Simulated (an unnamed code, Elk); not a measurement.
Files that Elk wrote for MgTe, in atomic units. Method: DFT, PBE, all-electron APW+lo, Dirac cores, scalar-relativistic bands (Elk 11.2.3 with local patches).

```xyz
4
Lattice="4.5400 0.0000 0.0000 -2.2700 3.9318 0.0000 0.0000 0.0000 7.3950" Properties=species:S:1:pos:R:3 pbc="T T T"
Mg    0.0000    2.6212    0.0000
Mg    2.2700    1.3106    3.6975
Te    0.0000    2.6212    2.7361
Te    2.2700    1.3106    6.4336
```

The cell is COD entry 1538744, as deposited and not checked against the literature; nothing was relaxed.

Settings: a Γ-centred 7×7×4 k mesh, Fermi–Dirac smearing of 0.0544 eV, R·Kmax = 8 on the mean sphere radius, lmax = 10, no spin polarisation; local orbitals for empty d or f shells were added to the species files; the unnamed code's LAPW agrees with Elk's plain run of this crystal within 0.15 eV in the gap (where the two part, Elk's levels and gaps are left out).

EVALCORE.OUT

```
Species :    1 (Mg), atom :    1
 n =  1, l =  0, k =  1 :   -46.03077969    
Species :    1 (Mg), atom :    2
 n =  1, l =  0, k =  1 :   -46.03077969    
Species :    2 (Te), atom :    1
 n =  1, l =  0, k =  1 :   -1161.217035    
 n =  2, l =  0, k =  1 :   -177.7450600    
 n =  2, l =  1, k =  1 :   -166.5076270    
 n =  2, l =  1, k =  2 :   -156.4201423    
 n =  3, l =  0, k =  1 :   -35.11631290    
 n =  3, l =  1, k =  1 :   -30.49741885    
 n =  3, l =  1, k =  2 :   -28.61721934    
 n =  3, l =  2, k =  2 :   -20.47331477    
 n =  3, l =  2, k =  3 :   -20.08015903    
 n =  4, l =  0, k =  1 :   -5.714682658    
 n =  4, l =  1, k =  1 :   -4.127684601    
 n =  4, l =  1, k =  2 :   -3.770874892    
Species :    2 (Te), atom :    2
 n =  1, l =  0, k =  1 :   -1161.217035    
 n =  2, l =  0, k =  1 :   -177.7450600    
 n =  2, l =  1, k =  1 :   -166.5076270    
 n =  2, l =  1, k =  2 :   -156.4201423    
 n =  3, l =  0, k =  1 :   -35.11631290    
 n =  3, l =  1, k =  1 :   -30.49741885    
 n =  3, l =  1, k =  2 :   -28.61721934    
 n =  3, l =  2, k =  2 :   -20.47331477    
 n =  3, l =  2, k =  3 :   -20.08015903    
 n =  4, l =  0, k =  1 :   -5.714682658    
 n =  4, l =  1, k =  1 :   -4.127684601    
 n =  4, l =  1, k =  2 :   -3.770874892
```

LINENGY.OUT

```
Species : 1 (Mg), atom : 1
 APW functions :
  l = 0, energy derivative = 0 :   0.1500000000    
  l = 1, energy derivative = 0 :   0.1500000000    
  l = 2, energy derivative = 0 :   0.1500000000    
  l = 3, energy derivative = 0 :   0.1500000000    
  l = 4, energy derivative = 0 :   0.1500000000    
  l = 5, energy derivative = 0 :   0.1500000000    
  l = 6, energy derivative = 0 :   0.1500000000    
  l = 7, energy derivative = 0 :   0.1500000000    
  l = 8, energy derivative = 0 :   0.1500000000    
  l = 9, energy derivative = 0 :   0.1500000000    
  l = 10, energy derivative = 0 :   0.1500000000    
 local-orbital functions :
  l.o. = 1, l = 0, energy derivative = 0 :   0.1500000000    
  l.o. = 1, l = 0, energy derivative = 1 :   0.1500000000    
  l.o. = 2, l = 1, energy derivative = 0 :   0.1500000000    
  l.o. = 2, l = 1, energy derivative = 1 :   0.1500000000    
  l.o. = 3, l = 0, energy derivative = 0 :   0.1500000000    
  l.o. = 3, l = 0, energy derivative = 0 :   -2.677821191    
  l.o. = 4, l = 1, energy derivative = 0 :   0.1500000000    
  l.o. = 4, l = 1, energy derivative = 0 :   -1.455693141    
  l.o. = 5, l = 2, energy derivative = 0 :   0.3000000000    
  l.o. = 5, l = 2, energy derivative = 1 :   0.3000000000    
  l.o. = 6, l = 1, energy derivative = 0 :   0.1500000000    
  l.o. = 6, l = 1, energy derivative = 1 :   0.1500000000    
  l.o. = 6, l = 1, energy derivative = 2 :   0.1500000000    
  l.o. = 7, l = 2, energy derivative = 0 :   0.3000000000    
  l.o. = 7, l = 2, energy derivative = 1 :   0.3000000000    
  l.o. = 7, l = 2, energy derivative = 2 :   0.3000000000    
Species : 1 (Mg), atom : 2
 APW functions :
  l = 0, energy derivative = 0 :   0.1500000000    
  l = 1, energy derivative = 0 :   0.1500000000    
  l = 2, energy derivative = 0 :   0.1500000000    
  l = 3, energy derivative = 0 :   0.1500000000    
  l = 4, energy derivative = 0 :   0.1500000000    
  l = 5, energy derivative = 0 :   0.1500000000    
  l = 6, energy derivative = 0 :   0.1500000000    
  l = 7, energy derivative = 0 :   0.1500000000    
  l = 8, energy derivative = 0 :   0.1500000000    
  l = 9, energy derivative = 0 :   0.1500000000    
  l = 10, energy derivative = 0 :   0.1500000000    
 local-orbital functions :
  l.o. = 1, l = 0, energy derivative = 0 :   0.1500000000    
  l.o. = 1, l = 0, energy derivative = 1 :   0.1500000000    
  l.o. = 2, l = 1, energy derivative = 0 :   0.1500000000    
  l.o. = 2, l = 1, energy derivative = 1 :   0.1500000000    
  l.o. = 3, l = 0, energy derivative = 0 :   0.1500000000    
  l.o. = 3, l = 0, energy derivative = 0 :   -2.677821191    
  l.o. = 4, l = 1, energy derivative = 0 :   0.1500000000    
  l.o. = 4, l = 1, energy derivative = 0 :   -1.455693141    
  l.o. = 5, l = 2, energy derivative = 0 :   0.3000000000    
  l.o. = 5, l = 2, energy derivative = 1 :   0.3000000000    
  l.o. = 6, l = 1, energy derivative = 0 :   0.1500000000    
  l.o. = 6, l = 1, energy derivative = 1 :   0.1500000000    
  l.o. = 6, l = 1, energy derivative = 2 :   0.1500000000    
  l.o. = 7, l = 2, energy derivative = 0 :   0.3000000000    
  l.o. = 7, l = 2, energy derivative = 1 :   0.3000000000    
  l.o. = 7, l = 2, energy derivative = 2 :   0.3000000000    
Species : 2 (Te), atom : 1
 APW functions :
  l = 0, energy derivative = 0 :   0.1500000000    
  l = 1, energy derivative = 0 :   0.1500000000    
  l = 2, energy derivative = 0 :   0.1500000000    
  l = 3, energy derivative = 0 :   0.1500000000    
  l = 4, energy derivative = 0 :   0.1500000000    
  l = 5, energy derivative = 0 :   0.1500000000    
  l = 6, energy derivative = 0 :   0.1500000000    
  l = 7, energy derivative = 0 :   0.1500000000    
  l = 8, energy derivative = 0 :   0.1500000000    
  l = 9, energy derivative = 0 :   0.1500000000    
  l = 10, energy derivative = 0 :   0.1500000000    
 local-orbital functions :
  l.o. = 1, l = 0, energy derivative = 0 :   0.1500000000    
  l.o. = 1, l = 0, energy derivative = 1 :   0.1500000000    
  l.o. = 2, l = 1, energy derivative = 0 :   0.1500000000    
  l.o. = 2, l = 1, energy derivative = 1 :   0.1500000000    
  l.o. = 3, l = 2, energy derivative = 0 :   0.1500000000    
  l.o. = 3, l = 2, energy derivative = 1 :   0.1500000000    
  l.o. = 4, l = 2, energy derivative = 0 :   0.1500000000    
  l.o. = 4, l = 2, energy derivative = 0 :   -1.208594426    
  l.o. = 5, l = 0, energy derivative = 0 :   0.1500000000    
  l.o. = 5, l = 0, energy derivative = 0 :  -0.8136312975E-01
Species : 2 (Te), atom : 2
 APW functions :
  l = 0, energy derivative = 0 :   0.1500000000    
  l = 1, energy derivative = 0 :   0.1500000000    
  l = 2, energy derivative = 0 :   0.1500000000    
  l = 3, energy derivative = 0 :   0.1500000000    
  l = 4, energy derivative = 0 :   0.1500000000    
  l = 5, energy derivative = 0 :   0.1500000000    
  l = 6, energy derivative = 0 :   0.1500000000    
  l = 7, energy derivative = 0 :   0.1500000000    
  l = 8, energy derivative = 0 :   0.1500000000    
  l = 9, energy derivative = 0 :   0.1500000000    
  l = 10, energy derivative = 0 :   0.1500000000    
 local-orbital functions :
  l.o. = 1, l = 0, energy derivative = 0 :   0.1500000000    
  l.o. = 1, l = 0, energy derivative = 1 :   0.1500000000    
  l.o. = 2, l = 1, energy derivative = 0 :   0.1500000000    
  l.o. = 2, l = 1, energy derivative = 1 :   0.1500000000    
  l.o. = 3, l = 2, energy derivative = 0 :   0.1500000000    
  l.o. = 3, l = 2, energy derivative = 1 :   0.1500000000    
  l.o. = 4, l = 2, energy derivative = 0 :   0.1500000000    
  l.o. = 4, l = 2, energy derivative = 0 :   -1.208594426    
  l.o. = 5, l = 0, energy derivative = 0 :   0.1500000000    
  l.o. = 5, l = 0, energy derivative = 0 :  -0.8136312975E-01
```

The reference level, the valence-band top, lies at 0.08158 Ha. How far below it, in eV, is the 1s level of the first atom?

1254.8 eV.

Wall time with 4 atoms in the input: unnamed code, 1.7 min on one thread (processor not recorded). Time covers all that its run computed. Some hosts were shared, and the unnamed code was a development build.
